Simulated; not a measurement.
# HgSe (Fm-3m): a series of runs

Runs on HgSe. Level: PBE. Tasks: single point.

Program: an electronic-structure code. These are calculated values, not measurements. Logs are shortened: lines on timing, memory, paths and dates and some standing lists are left out, and cuts for length are marked.

**1. The crystal as given**

The structure is cubic, space group Fm-3m (No. 225). Conventional cell: a = 5.809 Å, b = 5.809 Å, c = 5.809 Å, α = 90.00°, β = 90.00°, γ = 90.00°. Hg (site symmetry m-3m) is surrounded by 6 Se at 2.90 Å. Se (site symmetry m-3m) is surrounded by 6 Hg at 2.90 Å.

Measurements of this composition are mostly on another form, of space group No. 216.

**2. Single point, PBE**

File input.yaml:

```yaml
crystal:
  lattice:
    - [0.0, 2.904612, 2.904612]
    - [2.904612, 0.0, 2.904612]
    - [2.904612, 2.904612, 0.0]
  atoms:
    - { symbol: Hg, position: [0.0, 0.0, 0.0] }
    - { symbol: Se, position: [0.5, 0.5, 0.5] }
hamiltonian:
  xc: pbe
  pseudopotentials: { kind: paw }
kpoints:
  mp_grid: { grid: [8, 8, 8] }
scf:
  occupations: { method: gaussian, width: 0.016 }
output:
  forces: true
  stress: true
  eigenvalues: true
```

Potentials or basis: built-in PAW.

Command:

```bash
$ dft run input.yaml --threads 2 --pin off --max-ram 5632MiB --backend cpu --events-out ev --progress --plain --runs-dir out
```

Standard output:

```text
Warning: RAYON_NUM_THREADS=2 ignored (pool sized by the plan → 2); use --threads N
Engine: dft, aarch64-unknown-linux-gnu
Pseudopotentials: kind: paw
Pseudopotential: Hg, paw, valence charge 20, recommended cutoff 420 eV (normal), Hg.paw
Pseudopotential: Se, paw, valence charge 16, recommended cutoff 420 eV (normal), Se.paw
Functional definition: PBE
  parameter kappa = 0.804
  parameter beta = 0.06672455060314922
  exchange = pbe_x(kappa = kappa, mu = beta*pi^2/3)
  correlation = pbe_c(beta = beta)
Crystal: 2 atoms, lattice volume = 49.011 Å³
Basis set: ecut = 420 eV, 941 PW (Γ), exchange–correlation on 60×60×60 points (8 copies of the dense FFT grid, shifted against one another)
Bands: 22, of which v1, the nominal top of the filled ones, is band 18 counted from 1 (17 counted from 0)
Symmetry: 48 space group operations
Space group: Fm-3m (ITA 225), of the structure as read, at distance tolerance 3.7e-5 Å
k-points: 29 of 512
Non-local potential: Hg, projectors of the file, l = 0: 3, l = 1: 2, l = 2: 2, l = 3: 1
Non-local potential: Se, projectors of the file, l = 0: 2, l = 1: 2, l = 2: 3, l = 3: 1
PAW form: soft (Blöchl's): semilocal exchange-correlation on the pseudo side does not see the compensation charge
PAW one-centre angular grid: Hg, 590 points (default); XC on 64 Gauss nodes
PAW one-centre angular grid: Se, 590 points (default); XC on 64 Gauss nodes
Initial density: superposition of atomic densities (neutral atoms: chi_scale 0, normalization atom), corrected by the library's trained network
Initial wavefunctions: pseudopotential atomic-orbital guess
Functional: x = pbe(κ = 0.804, μ = 0.2195149727645171), c = pbe(β = 0.06672455060314922)
SCF iter   1: F=—  HF=-19282.648093 eV  |F-HF|=—  |Δ(HF+E_count)|=         —  Δρ=7.88e-4  dr2=3.55e-4  ethr=1.77e-3  ⟨swp⟩=5.7  Hψ=2730  notcnv=0
preconditioner: auto → LDOS  [metal: Δε(μ)=0.011 eV  Ē_g=11.053 eV  σ=0.016 eV  W_gap=0.37  n_scr=14 (ndim 8)  ℏωp=22.5 eV  f_vac=0.040  D(μ)=6.74/eV (n_scr^D=112)  β→1.0]
SCF iter   2: F=—  HF=-19282.649147 eV  |F-HF|=—  |Δ(HF+E_count)|=   1.05e-3  Δρ=5.20e-4  dr2=2.55e-4  ethr=9.87e-7  ⟨swp⟩=2.7  Hψ=1503  notcnv=0  defer=2
SCF iter   3: F=—  HF=-19282.649107 eV  |F-HF|=—  |Δ(HF+E_count)|=   4.02e-5  Δρ=3.76e-4  dr2=1.06e-4  ethr=7.08e-7  ⟨swp⟩=1.4  Hψ=651  notcnv=0  defer=2
SCF iter   4: F=—  HF=-19282.649088 eV  |F-HF|=—  |Δ(HF+E_count)|=   1.93e-5  Δρ=1.66e-4  dr2=2.77e-5  ethr=2.95e-7  ⟨swp⟩=2.0  Hψ=976  notcnv=0  defer=2
SCF iter   5: F=—  HF=-19282.649072 eV  |F-HF|=—  |Δ(HF+E_count)|=   1.54e-5  Δρ=5.06e-5  dr2=1.74e-6  ethr=7.70e-8  ⟨swp⟩=2.0  Hψ=1044  notcnv=0  defer=2
SCF iter   6: F=—  HF=-19282.649073 eV  |F-HF|=—  |Δ(HF+E_count)|=   4.70e-7  Δρ=1.98e-5  dr2=1.98e-7  ethr=4.84e-9  ⟨swp⟩=2.0  Hψ=898  notcnv=0  defer=2
SCF iter   7: F=-19282.649073 eV  HF=-19282.649073 eV  |F-HF|=5.87e-9  |Δ(HF+E_count)|=   2.65e-8  Δρ=4.37e-6  dr2=4.67e-9  ethr=2.78e-10  ⟨swp⟩=4.3  Hψ=2355  notcnv=0
SCF 1 converged in 7 iterations: F = -19282.649073 eV  dr2 = 4.67e-9
SCF converged after 7 iterations
Free energy (F): -19282.649073 eV
Harris-Foulkes:  -19282.649073 eV  (|F-HF|=5.87e-9)
Internal energy: -19282.648266 eV  (E = F + TS)
E sigma→0 (E₀):  -19282.648669 eV
Entropy (-TS):   -0.000807 eV (-0.403 meV/atom)
Fermi energy:    10.802235 eV
--- Per-component energies (eV) ---
  E_band       = -794.944812
  E_kinetic    = 720.069903
  E_local      = -5007.223756  (includes V_loc(G=0)·N_el)
  E_nonlocal   = -521.725734
  E_hartree    = 2297.948452
  E_xc         = -323.548516
  E_vxc        = -359.068124  (∫ρ·V_xc dr)
  E_paw        = -11856.152380  (= ΣΔE_a)
  E_vpaw       = -222.892332  (= ΣTr[D̂ρ^β])
  E_aug_tail   = 0.000343  (compensation charges beyond the density's cutoff)
  E_ewald      = -4592.016578
  E_smearing   = -0.000807  (= −TS)
  E_closure    = 0.000000  (closes the sum)
  Σ components = -19282.649073   (vs F -19282.649073, Δ=0.00e0)
--- Forces (eV/Å), atoms counted from 1 ---
  atom   1  Hg    -0.00000000     0.00000000     0.00000000
  atom   2  Se     0.00000000     0.00000000    -0.00000000
  max |Σ_I F_I| component: 7.36e-30 eV/Å
--- Stress (GPa, compression-positive) ---
       -0.401381      -0.000000      -0.000000
       -0.000000      -0.401381      -0.000000
       -0.000000       0.000000      -0.401381
  P = ⅓ Tr σ = -0.4014 GPa (-4.014 kbar)
--- Band table (eV; the first three rows and the last of 29) ---
  k-point 0: bands = ["-103.5504", "-52.0136", "-52.0136", "-52.0136", "-36.6062", "-36.6062", "-36.6052", "-36.6052", "-36.6052", "-2.5187", "4.4101", "4.4101", "4.4292", "4.4292", "4.4292", "9.3242", "9.7555", "9.7555", "9.7555", "19.9128", "19.9128", "19.9128"]
  k-point 1: bands = ["-103.5504", "-52.0137", "-52.0136", "-52.0136", "-36.6062", "-36.6062", "-36.6052", "-36.6052", "-36.6052", "-2.4058", "4.3384", "4.3384", "4.4019", "4.4611", "4.4611", "7.9099", "9.9091", "9.9091", "11.2157", "18.0789", "18.9448", "18.9448"]
  k-point 2: bands = ["-103.5504", "-52.0140", "-52.0137", "-52.0137", "-36.6062", "-36.6062", "-36.6052", "-36.6052", "-36.6052", "-2.1062", "4.1722", "4.1722", "4.2732", "4.5447", "4.5447", "6.6045", "10.2909", "10.2909", "12.6310", "16.3271", "17.4415", "17.4415"]
  k-point 28: bands = ["-103.5504", "-52.0142", "-52.0142", "-52.0140", "-36.6062", "-36.6061", "-36.6051", "-36.6051", "-36.6050", "-1.5957", "4.1221", "4.3987", "4.3987", "4.7537", "5.0386", "6.9543", "7.5872", "7.5872", "12.7060", "16.3838", "18.0364", "18.0364"]
```

It took 1.4 s on 2 threads of Arm Neoverse V1, shared host; peak memory 0.32 GiB.

Results:

| Item | Value |
| --- | --- |
| Free energy | -19282.6491 eV |
| Pressure | -0.4 GPa |
| Band gap on the k mesh | none (metal or under the smearing width) |

**3. Single point, PBE**

Edit input.yaml of step 2 so:

```diff
@@ -14,3 +14,3 @@
 scf:
-  occupations: { method: gaussian, width: 0.016 }
+  occupations: { method: gaussian, width: 0.017 }
 output:
@@ -19 +19,5 @@
   eigenvalues: true
+  write_density: true
+  write_potential: true
+  elf: true
+  volumetric_format: npy
```

Potentials or basis: built-in PAW.

Command:

```bash
$ dft run input.yaml --threads 2 --pin off --max-ram 5632MiB --backend cpu --events-out ev --progress --plain --runs-dir out
```

Wall time 1.8 s (2 threads of Arm Neoverse V1, shared host); peak memory 0.33 GiB.

It converged, with:

* Free energy: -19282.6491 eV
* Pressure: -0.4 GPa
* Band gap on the k mesh: none (metal or under the smearing width)

Levels at points of the mesh, in eV from the Fermi level:
| k point | band 16 | band 17 | band 18 | band 19 | band 20 | band 21 |
| --- | --- | --- | --- | --- | --- | --- |
| (0.00, 0.00, 0.00) | -1.48 | -1.05 | -1.05 | -1.05 | 9.11 | 9.11 |
| (0.00, 0.00, -0.50) | -5.12 | 0.09 | 0.09 | 2.78 | 4.24 | 5.07 |
| (0.00, -0.50, -0.50) | -4.23 | -2.35 | -2.35 | -2.18 | 6.10 | 9.08 |

The run has no spin-orbit coupling, so splittings on Hg are missing.

**4. Single point, PBE**

Edit input.yaml of step 3 so:

```diff
@@ -14,3 +14,3 @@
 scf:
-  occupations: { method: gaussian, width: 0.017 }
+  occupations: { method: gaussian, width: 0.018 }
 output:
@@ -19,5 +19 @@
   eigenvalues: true
-  write_density: true
-  write_potential: true
-  elf: true
-  volumetric_format: npy
```

Command:

```bash
$ dft run input.yaml --threads 2 --pin off --max-ram 5632MiB --backend cpu --events-out ev --progress --plain --runs-dir out
```

Wall time 1.1 s (2 threads of Arm Neoverse V1, shared host); peak memory 0.32 GiB.

The run converged. Its results:

* Free energy: -19282.6492 eV
* Pressure: -0.4 GPa
* Band gap on the k mesh: none (metal or under the smearing width)

Levels at points of the mesh, in eV from the Fermi level:
| k point | band 15 | band 16 | band 17 | band 18 | band 19 | band 20 | band 21 | band 22 |
| --- | --- | --- | --- | --- | --- | --- | --- | --- |
| (0.00, 0.00, 0.00) | -6.37 | -1.48 | -1.05 | -1.05 | -1.05 | 9.11 | 9.11 | 9.11 |
| (0.00, 0.00, -0.50) | -6.13 | -5.12 | 0.10 | 0.10 | 2.78 | 4.24 | 5.07 | 5.07 |
| (0.00, -0.50, -0.50) | -5.62 | -4.23 | -2.35 | -2.35 | -2.18 | 6.10 | 9.08 | 9.86 |

The run has no spin-orbit coupling, so splittings on Hg are missing.

**5. Single point, PBE**

Edit input.yaml of step 4 so:

```diff
@@ -14,3 +14,3 @@
 scf:
-  occupations: { method: gaussian, width: 0.018 }
+  occupations: { method: gaussian, width: 0.019 }
 output:
```

Command:

```bash
$ dft run input.yaml --threads 2 --pin off --max-ram 5632MiB --backend cpu --events-out ev --progress --plain --runs-dir out
```

It took 1.1 s on 2 threads of Arm Neoverse V1, shared host; peak memory 0.32 GiB.

Results (log left out):

```yaml
Free_energy: -19282.6492 eV
Pressure: -0.4 GPa
Band_gap_on_the_k_mesh: none (metal or under the smearing width)
```

Levels at points of the mesh, in eV from the Fermi level:
```tsv
k point	band 15	band 16	band 17	band 18	band 19	band 20	band 21	band 22
(0.00, 0.00, 0.00)	-6.37	-1.48	-1.05	-1.05	-1.05	9.11	9.11	9.11
(0.00, 0.00, -0.50)	-6.13	-5.12	0.10	0.10	2.78	4.24	5.08	5.08
(0.00, -0.50, -0.50)	-5.62	-4.23	-2.35	-2.35	-2.18	6.10	9.08	9.86
```

The run has no spin-orbit coupling, so splittings on Hg are missing.

**6. Single point, PBE**

Edit input.yaml of step 5 so:

```diff
@@ -14,3 +14,3 @@
 scf:
-  occupations: { method: gaussian, width: 0.019 }
+  occupations: { method: gaussian, width: 0.021 }
 output:
```

Potentials or basis: built-in PAW.

Command:

```bash
$ dft run input.yaml --threads 2 --pin off --max-ram 5632MiB --backend cpu --events-out ev --progress --plain --runs-dir out
```

Run time: 1.1 s. Hardware: 2 threads of Arm Neoverse V1, shared host; peak memory 0.32 GiB.

It converged, with:

```yaml
Free_energy: -19282.6493 eV
Pressure: -0.4 GPa
Band_gap_on_the_k_mesh: none (metal or under the smearing width)
```

Levels at points of the mesh, in eV from the Fermi level:
```
             k point  band 14  band 15  band 16  band 17  band 18  band 19  band 20  band 21  band 22
  (0.00, 0.00, 0.00)    -6.37    -6.37    -1.48    -1.05    -1.05    -1.05     9.11     9.11     9.11
 (0.00, 0.00, -0.50)    -6.13    -6.13    -5.12     0.10     0.10     2.78     4.24     5.08     5.08
(0.00, -0.50, -0.50)    -6.05    -5.62    -4.23    -2.35    -2.35    -2.18     6.10     9.08     9.86
```

**7. Overview**

```tsv
smearing	gap on the mesh (eV)	pressure (GPa)
gaussian 0.016 eV	none	-0.4
gaussian 0.017 eV	none	-0.4
gaussian 0.018 eV	none	-0.4
gaussian 0.019 eV	none	-0.4
gaussian 0.021 eV	none	-0.4
```

Alike in all rows: task single point; level PBE; potentials or basis built-in PAW; no spin polarisation; cell as given; k mesh 8 × 8 × 8; cutoff (eV) 420.

Every run on the cell as given and a fine mesh finds a metal.

Total energies depend on the potentials used, so only differences within one code and one set of settings carry meaning.
